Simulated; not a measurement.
Runs of the program on CaNi2. The structure is cubic, space group Fd-3m (No. 227). Conventional cell: a = 7.125 Å, b = 7.125 Å, c = 7.125 Å, α = 90.00°, β = 90.00°, γ = 90.00°. Around Ni (site symmetry -3m) lie 6 Ni at 2.52 Å. Ca (site symmetry -43m) has 12 Ni at 2.95 Å and 4 Ca at 3.09 Å as nearest neighbours. The cell is a database's computed one.

```tsv
level	cell	target pressure (GPa)	gap on the mesh (eV)	pressure (GPa)	moment (μB)	relaxed volume (Å³/atom)
RPBE	relaxed	-	none	0.0	0.00	(a)
PBEsol	relaxed	-	none	0.0	0.00	14.70
PBEsol	relaxed to 2 GPa	2	none	2.0	0.00	-
BLYP	relaxed	-	none	0.0	0.00	16.20
PBEsol	relaxed to 5 GPa	5	none	5.0	0.00	-
```

Alike in all rows: task relaxation of cell and atoms; potentials or basis built-in PAW; spin collinear, ferromagnetic start; k mesh 7 × 7 × 7; cutoff (eV) 420; smearing fermi-dirac 0.05 eV.

Question: Fill in the values left out.

Answer: (a) 16.17.

Caveats: the plane-wave basis is chosen anew once the cell has moved, so the energies of steps on either side of that aren't comparable; the PAW data sets come from PBE, with cores solved anew for the run's functional, which leaves a small shift of forces and pressure; the starting moments weren't kept.

A gap of «none» marks a metal or a gap under the smearing width.

Runs at the PBE level aren't shown here.

Wall-clock times with 6 atoms in the input: PBEsol cell relaxation (3 runs), 77 s to 1.7 min each; RPBE cell relaxation, 2 min; BLYP cell relaxation, 2.1 min. They ran on 2 threads of Arm Neoverse N1. Each time covers all that its run computed. The hosts were shared with other jobs. The program was a development build.
